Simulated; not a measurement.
Deforming CdI₂

```
CELL_PARAMETERS angstrom
4.24400 0.00000 0.00000
-2.12200 3.67541 0.00000
0.00000 0.00000 6.85900
ATOMIC_POSITIONS crystal
Cd 0.00000 0.00000 0.00000
I 0.33333 0.66667 0.24920
I 0.66667 0.33333 0.75080
```

Atoms are numbered in the order listed.

The cell is COD entry 1539851, as deposited and not checked against the literature; nothing was relaxed. It differs from other determinations.

Spin–orbit coupling is left out, though it moves levels of the heavy atoms by tenths of an eV or more.

All numbers below come from an electronic-structure code, DFT, PBEsol, all-electron LAPW, scalar-relativistic.

Sampling and basis: a Γ-centred 8×8×5 k mesh, Fermi–Dirac smearing of 0.03 eV, basis error target 0.5 meV/atom, no spin polarisation.

The unchanged cell is at -0.40 GPa.

x, y and z are the Cartesian axes of the cell as listed; fractional coordinates follow a strain, and an engineering shear is twice the off-diagonal strain component.

(1) With this change (equal xy, yz and zx engineering shear strains of -2 %), what becomes of the energy and stress and forces and gap?

With equal xy, yz and zx engineering shear strains of -1 %: energy change under 1 meV/atom; stress change (xx, yy, zz, yz, xz, xy) 0.00, 0.01, 0.01, 0.10, 0.10, 0.12 GPa, compression positive; change of the force on I2 (0.017, 0.017, 0.002) eV/Å; gap on the k mesh 2.30 → 2.25 eV.

(2) With this change (equal xy, yz and zx engineering shear strains of +1 %), what becomes of the energy and stress and forces and gap?

(3) With this change (equal xy, yz and zx engineering shear strains of +2 %), what becomes of the energy and stress and forces and gap?

## Answers

(1) Energy change +1 meV/atom; stress change (xx, yy, zz, yz, xz, xy) 0.01, 0.02, 0.03, 0.20, 0.21, 0.25 GPa, compression positive; change of the force on I2 (0.036, 0.034, 0.006) eV/Å; gap on the k mesh 2.30 → 2.21 eV.

(2) Energy change under 1 meV/atom; stress change (xx, yy, zz, yz, xz, xy) 0.00, 0.01, 0.01, -0.10, -0.10, -0.12 GPa, compression positive; change of the force on I3 (0.016, 0.016, -0.002) eV/Å; gap on the k mesh 2.30 → 2.27 eV.

(3) Energy change +1 meV/atom; stress change (xx, yy, zz, yz, xz, xy) 0.01, 0.02, 0.03, -0.20, -0.20, -0.25 GPa, compression positive; change of the force on I2 (-0.032, -0.032, 0.006) eV/Å; gap on the k mesh 2.30 → 2.24 eV.

Timing: 5 timed runs behind this (inputs of 3 atoms) took 68 s to 2.8 min of wall time each (median 2.7 min), on one thread of Arm Neoverse V1 or Arm Neoverse V2. Launch command: `dft run input.yaml --threads 1 --pin off --max-ram 4096MiB --backend cpu --events-out ev --progress --plain --runs-dir out`. The hosts were shared with other jobs. The program was a development build.
